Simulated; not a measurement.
## SiC (Moissanite 3C): relaxation of cell and atoms with PBE

Crystal: SiC (Moissanite 3C).

```
CELL_PARAMETERS angstrom
0.00000 2.17900 2.17900
2.17900 0.00000 2.17900
2.17900 2.17900 0.00000
ATOMIC_POSITIONS crystal
Si 0.00000 0.00000 0.00000
C 0.75000 0.75000 0.75000
```

| Property | Result |
| --- | --- |
| Program | unnamed code |
| Task | relaxation of cell and atoms |
| Functional | PBE |
| Potentials or basis | all-electron LAPW, scalar-relativistic |
| Basis error allowed | 0.001 eV/atom |
| k mesh | 10 × 10 × 10 |
| Occupations | fermi-dirac, width 0.05 eV |
| Spin | no spin polarisation |
| Target pressure | 10 GPa |

```json
{
 "Relaxed volume": "10.06 Å³/atom",
 "Relaxed cell": "a = 3.053 Å, b = 3.053 Å, c = 3.053 Å, α = 60.00°, β = 60.00°, γ = 60.00°",
 "Space group after relaxing (to 0.05 Å)": "F-43m (No. 216)",
 "Energy change on relaxing (the enthalpy is what falls)": "+11.8 meV/atom",
 "Ionic steps": "5",
 "Pressure after relaxing": "10.0 GPa",
 "Band gap on the k mesh": "1.33 eV"
}
```

The path:
| step | energy change (eV) | largest force (eV/Å) | volume (Å³) |
| --- | --- | --- | --- |
| 1 | 0.0000 | 0.0000 | 20.69 |
| 2 | 0.0105 | 0.0000 | 20.36 |
| 3 | 0.0243 | 0.0000 | 20.11 |
| 4 | 0.0236 | 0.0000 | 20.11 |
| 5 | 0.0236 | 0.0000 | 20.11 |

Final structure:
```
CELL_PARAMETERS angstrom
0.00000 2.15855 2.15855
2.15855 0.00000 2.15855
2.15855 2.15855 0.00000
ATOMIC_POSITIONS crystal
Si 0.00000 0.00000 0.00000
C 0.75000 0.75000 0.75000
```

Wall time 21 s on 1 thread of Arm Neoverse V1 (shared host), peak memory 0.26 GiB.

A k mesh can miss the band edges. As with any semilocal functional, this PBE gap is likely too small.
